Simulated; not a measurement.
**A point defect in ZnS**

Level of theory: DFT PBE, scalar-relativistic, plane waves, PAW. Settings: 420 eV cutoff, 2×2×2 k-mesh, shifted by half a step, Gaussian smearing of 0.01 eV, collinear spin in charge 0, -2 alone.

Host crystal, relaxed:

```xyz
2
Lattice="0.0000 2.7212 2.7212 2.7212 0.0000 2.7212 2.7212 2.7212 0.0000" Properties=species:S:1:pos:R:3 pbc="T T T"
Zn    0.0000    0.0000    0.0000
S     1.3606    1.3606    1.3606
```

Supercell of 32 atoms, rows in host cell vectors: -1 3 -1; 3 -1 -1; -1 -1 -1. Atoms relax at the host's cell from a start displaced at random by 0.06 Å near the defect, so other minima may exist. The cell is small, so energies carry finite-size errors of tenths of an eV. The host's Kohn–Sham gap is 2.02 eV. Atoms are taken from and returned to the elements' standard states. Charged cells are corrected for image charges with the computed static dielectric tensor (mean 9.4) and aligned with the host's potential at far atoms (alignment terms reach 0.40 eV; the program doubts the alignment in some charges, where it is up to 0.11 eV). No band-filling term is added, and the Fermi level counts from the host's valence band top.

The defect is an interstitial at (0.750, 0.750, 0.750) of the host cell.

```tsv
charge	E_f at the valence band top (eV)	over the neutral state (eV)	moment (μB)	largest move (Å)	atoms near the site
0	5.57	0.00	3.00	0.11	4 Zn at 2.25 Å, 6 S at 2.83 Å
-1	5.30	-0.27	0.00	1.77	1 S at 1.68 Å, 1 Zn at 1.89 Å, 1 Zn at 1.91 Å
-2	9.00	3.43	0.50	1.78	1 S at 1.68 Å, 1 Zn at 1.89 Å, 1 Zn at 1.91 Å
```

Among the charges computed the stable one is -1 at the valence band top and stays so across the gap. In charge -2 the extra carrier would gain by moving to a band edge of the host, so it isn't bound in the gap. In charge -2 the cell has partly filled bands: a level of the defect may be part filled, the carrier may sit in the host's bands, or levels may cross between the k points, so transitions that involve it are doubtful. Other sites of the defect weren't tried. Fractional moments come from partly filled bands of the small cell.

Problem. Which element is it? Judge by the nearest distance in charge 0 and covalent radii.
A. Ca
B. Bi
C. Nb
D. Mo
E. N

Solution. E. The nearest neighbour is Zn at 2.25 Å, and the summed covalent radii with Zn are 2.70 Å for Bi, 2.98 Å for Ca, 2.76 Å for Mo, 1.93 Å for N, 2.86 Å for Nb, so N fits best. Bonds can miss such sums by a tenth of an ångström or more.

Timing: 7 of the runs behind this (inputs of 2 to 33 atoms) took 4 s to 8.5 min of wall time each (median 25 s), on 1 to 10 threads of various AMD EPYC, Arm Neoverse and Intel Xeon processors (where recorded). Of these: PBE single point (32 atoms), 16 s on 4 threads; PBE relaxation (3 runs, 33 atoms), 2.2 to 8.5 min each on 4 threads. Launch command of the longest: `dft run input.yaml --threads 4 --pin off --max-ram 10240MiB --backend cpu --events-out ev --progress --plain --runs-dir out`. The times give a sense of scale, and aren't a controlled comparison. Some machines were shared, so the times are rough. The program was a development build.
